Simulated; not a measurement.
# Convergence of SbAs with the plane-wave cutoff

Theory: DFT PBE, scalar-relativistic, plane waves, PAW.

```
Sb As
1.0
     2.03271    1.17359    3.71659
    -2.03271    1.17359    3.71659
     0.00000   -2.34718    3.71659
Sb As
1 1
Direct
  0.22910 0.22910 0.22910
  0.77090 0.77090 0.77090
```

The Γ-centred k-mesh is 12×12×12, the occupation rule is Gaussian smearing, 0.1 eV and the spin treatment is unpolarised. The valence charge of the PAW sets is Sb 15, As 15.

The atoms stay fixed while the plane-wave cutoff is varied. ΔE is the energy extrapolated to zero smearing, less that of the reference run (600 eV). The cell isn't necessarily relaxed at this level. Spin–orbit coupling is left out. Pressure is positive in compression and holds a correction for the finite cutoff (Pulay stress).

(1) Tried: 200, 250, 300, 350, 420, 500, 600 eV. From which plane-wave cutoff on does the energy per atom stay within 100, 10 and 1 meV of the reference?

## Answers

(1) 300 for 100 meV, 350 for 10 meV, 500 for 1 meV. The reference itself isn't shown to be converged. At 350 eV, where the energy is within 10 meV, force components already agree to within 0.003 eV/Å, where the largest force is 0.170 eV/Å.

| cutoff (eV) | ΔE (meV/atom) | P (GPa) | largest change of a force component (eV/Å) | plane waves at Γ |
| --- | --- | --- | --- | --- |
| 200 | 7433 | 2.83 | 0.231 | 339 |
| 250 | 907 | 0.94 | 0.034 | 483 |
| 300 | 80.7 | 1.31 | 0.021 | 629 |
| 350 | 5.12 | 1.21 | 0.003 | 773 |
| 420 | 1.12 | 1.19 | 0.000 | 1027 |
| 500 | 0.15 | 1.18 | 0.000 | 1333 |
| 600 | 0.00 | 1.18 | 0.000 | 1809 |

Time and hardware: 7 timed runs behind this (PBE single point; inputs of 2 atoms) took 3.1 to 14 s of wall time each (median 5.9 s), on 2 threads (processor not recorded). The program was a development build.
